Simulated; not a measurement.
GeAs:

```
As Ge
1.0
    -1.86660    1.86660    3.02904
     1.86660   -1.86660    3.02904
     1.86660    1.86660   -3.02904
As Ge
1 1
Direct
  0.41595 0.41595 0.00000
  0.99805 0.99805 0.00000
```

Measurements of this composition are mostly on another form, of space group No. 12.

| Property | Result |
| --- | --- |
| Program | unnamed code |
| Task | relaxation of cell and atoms |
| Functional | BLYP |
| Dispersion | D3(BJ) |
| Potentials or basis | built-in PAW small core |
| Cutoff | 420 eV |
| Density cutoff | 1680 eV |
| k mesh | 10 × 10 × 10 |
| Occupations | fermi-dirac, width 0.05 eV |
| Spin | no spin polarisation |

At the start: volume 21.11 Å³/atom.

Question: Where does the relaxation end?

Answer: Over 4 steps the energy falls by 3.4 meV/atom and the volume is 20.55 Å³/atom (-2.6 %); space group I4mm (No. 107, to 0.05 Å).

The path:
| step | energy change (eV) | largest force (eV/Å) | volume (Å³) |
| --- | --- | --- | --- |
| 1 | 0.0000 | 0.0388 | 42.21 |
| 2 | -0.0068 | 0.0350 | 40.92 |
| 3 | -0.0070 | 0.0054 | 41.10 |
| 4 | -0.0068 | 0.0053 | 41.10 |

Final structure:
```cif
data_structure
_symmetry_space_group_name_H-M 'P 1'
_symmetry_Int_Tables_number 1
_cell_length_a 3.9659
_cell_length_b 3.9659
_cell_length_c 3.9659
_cell_angle_alpha 124.025
_cell_angle_beta 124.025
_cell_angle_gamma 83.159
_cell_volume 41.10
loop_
_atom_site_label
_atom_site_type_symbol
_atom_site_fract_x
_atom_site_fract_y
_atom_site_fract_z
_atom_site_occupancy
As1 As 0.41825 0.41825 0.00000 1
Ge1 Ge 0.99575 0.99575 0.00000 1
```

Caveat: the potentials were made for another functional, which shifts forces and pressure.

The BLYP+D3(BJ) cell relaxation behind this (2 atoms in its input) took 16 s of wall time on 2 threads of Arm Neoverse V1. The host was shared, and the program was a development build.
